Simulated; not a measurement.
Input and command of a calculation (plane waves; scalar-relativistic PAW potentials unless the input names others):

```yaml
crystal:
  lattice:
    - [0.0, 2.7222408725, 2.7222408725]
    - [2.7222408725, 0.0, 2.7222408725]
    - [2.7222408725, 2.7222408725, 0.0]
  atoms:
    - { symbol: Cd, position: [0.0, 0.0, 0.0] }
    - { symbol: F, position: [0.25, 0.25, 0.25] }
    - { symbol: F, position: [0.75, 0.75, 0.75] }
basis:
  ecutwfc: 420
kpoints:
  mp_grid: { grid: [8, 8, 8] }
hamiltonian:
  xc: pbe
  dispersion: d3bj
scf:
  occupations: { method: gaussian, width: 0.02 }
  mixing: { algorithm: broyden, beta: 1.0, ndim: 1, preconditioner: none }
  max_iter: 50
output:
  forces: true
  eigenvalues: true
  stress: true
```

```bash
dft run input.yaml --threads 2 --pin off --max-ram 6144MiB --backend cpu --events-out ev --progress --plain --runs-dir out
```

Abridged log:
```
Basis set: ecut = 420 eV, 749 PW (Γ), exchange–correlation on 54×54×54 points (8 copies of the dense FFT grid, shifted against one another)
Bands: 21, of which v1, the nominal top of the filled ones, is band 17 counted from 1 (16 counted from 0)
Symmetry: 48 space group operations
k-points: 29 of 512
SCF iter   1: F=—  HF=-9872.649862 eV  |F-HF|=—  |Δ(HF+E_count)|=         —  Δρ=4.95e-4  dr2=1.64e-5  ethr=1.77e-3  ⟨swp⟩=5.1  Hψ=2548  notcnv=0
SCF iter   2: F=—  HF=-9872.650828 eV  |F-HF|=—  |Δ(HF+E_count)|=   9.66e-4  Δρ=3.88e-4  dr2=4.37e-5  ethr=4.82e-8  ⟨swp⟩=3.0  Hψ=1742  notcnv=0  κ⁻¹=1.0e0(r=1)
SCF iter   3: F=—  HF=-9872.650815 eV  |F-HF|=—  |Δ(HF+E_count)|=   1.28e-5  Δρ=6.43e-5  dr2=9.98e-7  ethr=4.82e-8  ⟨swp⟩=2.0  Hψ=986  notcnv=0  κ⁻¹=1.0e0(r=1)
SCF iter   4: F=—  HF=-9872.650816 eV  |F-HF|=—  |Δ(HF+E_count)|=   3.20e-7  Δρ=3.45e-5  dr2=3.00e-7  ethr=2.93e-9  ⟨swp⟩=2.0  Hψ=986  notcnv=0  κ⁻¹=1.0e0(r=1)
SCF iter   5: F=—  HF=-9872.650816 eV  |F-HF|=—  |Δ(HF+E_count)|=   5.69e-8  Δρ=2.29e-5  dr2=1.47e-7  ethr=2.94e-10  ⟨swp⟩=5.0  Hψ=2483  notcnv=0  κ⁻¹=1.0e0(r=1)
SCF iter   6: F=—  HF=-9872.650816 eV  |F-HF|=—  |Δ(HF+E_count)|=   1.74e-8  Δρ=2.37e-5  dr2=1.45e-7  ethr=2.94e-10  ⟨swp⟩=4.8  Hψ=2417  notcnv=0  κ⁻¹=1.0e0(r=1)
SCF iter   7: F=-9872.650816 eV  HF=-9872.650816 eV  |F-HF|=7.23e-8  |Δ(HF+E_count)|=   1.44e-8  Δρ=1.86e-5  dr2=8.03e-8  ethr=2.94e-10  ⟨swp⟩=2.2  Hψ=2210  notcnv=0
SCF 1 converged in 7 iterations: F = -9872.650816 eV  dr2 = 8.03e-8
SCF converged after 7 iterations
Stability not checked: this state was not tested for a lower state beside it, because the mixer in use, unlike msr1, does not test its closes by its own steps (another_mixer; see scf.mixing.algorithm and scf.lower_state_search)
Free energy (F): -9872.650816 eV
Harris-Foulkes:  -9872.650816 eV  (|F-HF|=7.23e-8)
Internal energy: -9872.650816 eV  (E = F + TS)
E sigma→0 (E₀):  -9872.650816 eV
Fermi energy:    7.470402 eV
  E_disp       = -0.486712  (pairwise vdW)
--- Forces (eV/Å), atoms counted from 1 ---
  atom   1  Cd     0.00000000     0.00000000     0.00000000
  atom   2  F      0.00000000     0.00000000     0.00000000
  atom   3  F      0.00000000     0.00000000     0.00000000
--- Stress (GPa, compression-positive) ---
        0.039013       0.000000       0.000000
        0.000000       0.039013       0.000000
        0.000000       0.000000       0.039013
  P = ⅓ Tr σ = 0.0390 GPa (0.390 kbar)
```

One setting here is unusual or wrong in general: mixing far too strong (scf.mixing: not typed → {"algorithm": "broyden", "beta": 1.0, "ndim": 1, "preconditioner": "none"}). For this cell it did little harm to the result: the run converged in 7 SCF iterations (reference: 6) with an energy at zero smearing within 0.01 meV/atom of the reference's, pressure 0.04 GPa, largest force 0.000 eV/Å, gap on the mesh 2.99 eV. A reference run from the same start on usual settings converged with pressure 0.04 GPa, largest force 0.000 eV/Å, gap on the mesh 2.99 eV.

Time: 0.51 s on 2 threads of Intel(R) Xeon(R) 6975P-C (Granite Rapids), with other jobs on the host, peak memory 0.35 GiB.